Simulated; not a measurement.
The system is CrBr2.

```
Br Cr
1.0
     3.74467   -1.83106    0.00000
     3.74467    1.83106    0.00000
    -0.72685    0.00000    6.46595
Br Cr
2 1
Cartesian
  2.0956 0.0000 4.9579
  4.6669 0.0000 1.5080
  0.0000 0.0000 0.0000
```

The cell is a database's computed one.

Program: an electronic-structure code. Alike in all runs: task band structure; potentials or basis built-in PAW; spin collinear, ferromagnetic start; cell as given; smearing fermi-dirac 0.05 eV.

Task: Order these runs on this cell by their band gap on the k mesh, lowest first.
A. level r2SCAN; k mesh 8 × 8 × 4; cutoff (eV) 500; points for each segment of the path 14; mesh quality not flagged
B. level LDA+U; U Cr d U = 3 eV; k mesh 8 × 8 × 4; cutoff (eV) 420; points for each segment of the path 14; hubbard projectors ortho-atomic (the default); double counting fll (the default); mesh quality not flagged
C. level LDA; k mesh 8 × 8 × 4; cutoff (eV) 420; points for each segment of the path 14; mesh quality not flagged
D. level PBE0; k mesh 4 × 4 × 2; cutoff (eV) 420; points for each segment of the path 4; mesh quality coarse
E. level HSE06; k mesh 6 × 6 × 4; cutoff (eV) 420; points for each segment of the path 4; mesh quality not flagged

Result: C (0.26 eV), A (1.07 eV), B (1.29 eV), E (3.07 eV), D (3.80 eV).

Caveats: some runs use coarse meshes; the magnetic or orbital state may not be the lowest (some runs); the k mesh misses the band edges, so the gap on the mesh is wider than the one along the path (some runs).

Not every run made on this cell is shown here.

Time and hardware: 5 timed runs behind this (inputs of 3 atoms) took 14 s to 2.7 min of wall time each (median 46 s), on 1 to 2 threads of various AMD EPYC and Intel Xeon processors, plus one NVIDIA H100 GPU for one of the runs. Among them: LDA+U band structure, 14 s on 2 threads; PBE0 band structure, 2.7 min on 2 threads. Each time covers all that its run computed. The hosts were shared, and the program was a development build.
